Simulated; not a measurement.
# How far is PAW off for Sb?

```xyz
2
Lattice="2.2128 1.2775 3.8927 -2.2128 1.2775 3.8927 0.0000 -2.5551 3.8927" Properties=species:S:1:pos:R:3 pbc="T T T"
Sb    0.0000    0.0000    3.1327
Sb    0.0000    0.0000    8.5453
```

Atoms are numbered in the order listed.

The cell is the one relaxed in the Materials Project (mp-104), not relaxed further here; entries there can be hypothetical. The listed cell was then made from it by scaling, straining or moving an atom.

No spin–orbit coupling, which matters for the heavy atoms here.

Levels of theory: DFT, r2SCAN, PAW with the program's default frozen-core files, scalar-relativistic; DFT, r2SCAN, all-electron PAW with datasets made for the crystal, scalar-relativistic; DFT, r2SCAN, all-electron LAPW, scalar-relativistic.

For PAW: a Γ-centred 11×11×11 k mesh, Fermi–Dirac smearing of 0.05 eV, cutoff 500 eV, no spin polarisation; the PAW files were made with PBE, and the program remakes their frozen cores for this functional. The crystal-made all-electron datasets (AE datasets) take a cutoff of 240 eV at this cell. LAPW targets a basis error of 0.5 meV/atom. The runs share mesh, smearing and spin set-up. Plane-wave (PAW) pressures include the program's estimate of the Pulay term.

Stress and pressure are positive in compression.

The change that made this cell: volume scaled by 1.05.

No spin–orbit coupling: at heavy atoms the gradients can be off by tens of per cent for that reason.

In a metal, gradients converge slowly with the k mesh: the values move by tens of per cent from one mesh to another, at times in sign, so only the comparison on one mesh counts.

| quantity | PAW | AE datasets | LAPW |
| --- | --- | --- | --- |
| pressure (GPa) | -2.37 | -2.36 | -2.36 |
| stress xx (GPa) | -2.69 | -2.69 | -2.69 |
| stress zz (GPa) | -1.71 | -1.70 | -1.70 |
| force on Sb1, z (eV/Å) | 0.242 | 0.245 | 0.245 |
| field gradient Vzz at Sb1 (10²¹ V/m²) | -6.90 | -7.16 | – |

PAW's pressure differs from the LAPW value by about 0.01 GPa or less.

Run times: 3 timed runs behind this (inputs of 2 atoms) took 11 to 28 s of wall time each, on one thread (processor not recorded). The program was a development build.
